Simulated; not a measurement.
**NaRuO2: input and output**

The input, for the program (plane waves, PAW):

```yaml
crystal:
  lattice:
    - [1.517622, 2.628598, 0.0]
    - [-1.517622, 2.628598, 0.0]
    - [0.0, -1.752395, 5.52831]
  atoms:
    - { symbol: Ru, position: [0.5, 0.5, 0.5], spin: 2, spin_axis: [0.0, -0.30217, 0.95325] }
    - { symbol: Na, position: [0.0, 0.0, 0.0] }
    - { symbol: O, position: [0.235, 0.235, 0.705] }
    - { symbol: O, position: [0.765, 0.765, 0.295] }
kpoints:
  mp_grid: { grid: [7, 7, 7], shift: [0, 0, 0] }
  band_path:
    path:
      - [0.0, 0.0, 0.0]
      - [0.0, 0.0, 0.5]
      - [0.31658663, -0.31658663, 0.5]
      - [0.31658663, -0.3668268, 0.18341335]
      - [0.49999999, -4.0e-08, 3.7e-07]
      - [0.0, 0.0, 0.0]
      - [0.34170672, -0.34170672, 0.0]
      - [0.31658663, -0.34170671, 0.34170668]
      - [4.0e-08, -0.49999999, 0.49999963]
      - [0.0, 0.0, 0.0]
    npoints: 6
magnetization:
  noncollinear: true
  spin_orbit: true
scf:
  occupations: { method: fermi_dirac }
  lower_state_search: "off"
  max_iter: 200
hamiltonian:
  pseudopotentials: { kind: paw_fr }
  xc: pbe
basis:
  ecutwfc: 420
  fft_grid_basis: typed
output:
  forces: true
  stress: true
  eigenvalues: true
  bader: true
  populations: true
  elf: true
  write_potential: true
  volumetric_format: npy
  dos:
    e_range: [-12, 8]
    de: 0.05
    projected: { site_lists: { Na: [Na], O: [O], Ru: [Ru] } }
    method: { smearing: { sigma: 0.1, scheme: gaussian } }
checkpoint:
  read: saved_state
```

The saved state is an earlier solution for the same cell, perhaps on another mesh. Magnetic state (reached from a saved solution, and it need not be the lowest): Ru1 along (0.00, -1.00, 0.04).

Output (shortened):

```
SCF iter   1: F=—  Δρ=2.15e-2  dr2=1.35e-2  dr2_m=4.71e-3  |M|=9.63e-1 ∫|m|=9.71e-1 μB mc-row=1.6e-3
SCF iter   2: F=—  Δρ=1.53e-2  dr2=6.70e-3  dr2_m=2.33e-3  |M|=9.64e-1 ∫|m|=9.73e-1 μB mc-row=8.7e-5
SCF iter   3: F=—  Δρ=3.19e-3  dr2=1.54e-4  dr2_m=1.05e-3  |M|=9.63e-1 ∫|m|=9.75e-1 μB mc-row=0.0e0
SCF iter   4: F=—  Δρ=5.08e-4  dr2=4.15e-5  dr2_m=1.08e-5  |M|=9.64e-1 ∫|m|=9.76e-1 μB mc-row=0.0e0
SCF iter   5: F=—  Δρ=2.27e-4  dr2=9.60e-6  dr2_m=4.76e-6  |M|=9.64e-1 ∫|m|=9.76e-1 μB mc-row=0.0e0
SCF iter   6: F=—  Δρ=1.63e-4  dr2=4.86e-6  dr2_m=2.40e-6  |M|=9.64e-1 ∫|m|=9.76e-1 μB mc-row=0.0e0
SCF iter   7: F=—  Δρ=2.71e-5  dr2=3.14e-7  dr2_m=2.27e-8  |M|=9.64e-1 ∫|m|=9.76e-1 μB mc-row=0.0e0
SCF iter   8: F=—  Δρ=1.75e-5  dr2=1.27e-7  dr2_m=9.95e-9  |M|=9.64e-1 ∫|m|=9.76e-1 μB mc-row=0.0e0
SCF iter   9: F=-8500.9464 eV  Δρ=6.70e-6  dr2=1.80e-8  dr2_m=4.68e-9  |M|=9.64e-1 ∫|m|=9.76e-1 μB mc-row=0.0e0
Magnetization: |M| = 0.9641 μB,  M = (+0.0000, -0.9635, +0.0356) μB
Absolute magnetization: 0.9757 μB (∫|m|, with the PAW one-centre terms)
  site 0: m = (+0.0000, -0.6729, +0.0248) μB, |m| = 0.6734 μB  (R = 0.86 Å)
  site 1: m = (+0.0000, -0.0003, +0.0000) μB, |m| = 0.0003 μB  (R = 0.99 Å)
  site 2: m = (+0.0000, -0.0486, +0.0018) μB, |m| = 0.0486 μB  (R = 0.86 Å)
  site 3: m = ( 0.0000, -0.0486, +0.0018) μB, |m| = 0.0486 μB  (R = 0.86 Å)
Free energy (F): -8500.9464 eV
Harris-Foulkes:  -8500.9464 eV  (|F-HF|=9.89e-9)
Internal energy: -8500.8694 eV  (E = F + TS)
E sigma→0 (E₀):  -8500.9079 eV
Entropy (-TS):   -0.0770 eV (-19.254 meV/atom)
Fermi energy:    12.4367 eV
--- Per-component energies (eV) ---
  E_band       = -344.9570
  E_kinetic    = 984.5723
  E_local      = -3561.8506  (includes V_loc(G=0)·N_el)
  E_nonlocal   = 557.9544
  E_hartree    = 1241.9772
  E_xc         = -376.1010
  E_vxc        = -476.3082  (∫ρ·V_xc dr)
  E_paw        = -4041.9246  (= ΣΔE_a)
  E_vpaw       = -333.2843  (= ΣTr[D̂ρ^β])
  E_aug_tail   = 0.0047  (compensation charges beyond the density's cutoff)
  E_ewald      = -3305.5017
  E_smearing   = -0.0770  (= −TS)
--- Forces (eV/Å), atoms counted from 1 ---
  atom   1  Ru     0.0000     0.0000     0.0000
  atom   2  Na     0.0000     0.0000     0.0000
  atom   3  O      0.0000     0.0011     0.4012
  atom   4  O      0.0000    -0.0011    -0.4012
--- Stress (GPa, compression-positive) ---
        4.1153       0.0000       0.0000
        0.0000       4.1014       0.0087
        0.0000       0.0085      -0.4485
  P = ⅓ Tr σ = 2.5894 GPa (25.894 kbar)
--- Löwdin populations: 4 sites ---
  site symbol       q [e]
     0     Ru     15.0457
     1     Na      8.2564
     2      O      6.7858
     3      O      6.7858
  spilling = 0.0034 (of n_electrons = 37.0000)
--- Bader charges: 4 sites ---
  site symbol  charge [e]  shift [e]  m_x [muB]  m_y [muB]  m_z [muB]
     0     Ru      1.3600     0.0018     0.0000    -0.8510     0.0315
     1     Na      0.8575     0.0006     0.0000    -0.0005     0.0000
     2      O     -1.1088     0.0012     0.0000    -0.0560     0.0021
     3      O     -1.1088     0.0012     0.0000    -0.0560     0.0021
```

Absolute energies hang on the potentials; compare differences alone.

Origin: a database entry at a rescaled volume. Caveats: the SCF threshold is loose for a stress; the k mesh is coarse if the cell is a metal.

Timing: the run behind this (4 atoms in its input) needed 43 s (wall time) on 2 threads (processor not recorded). The program was a development build.
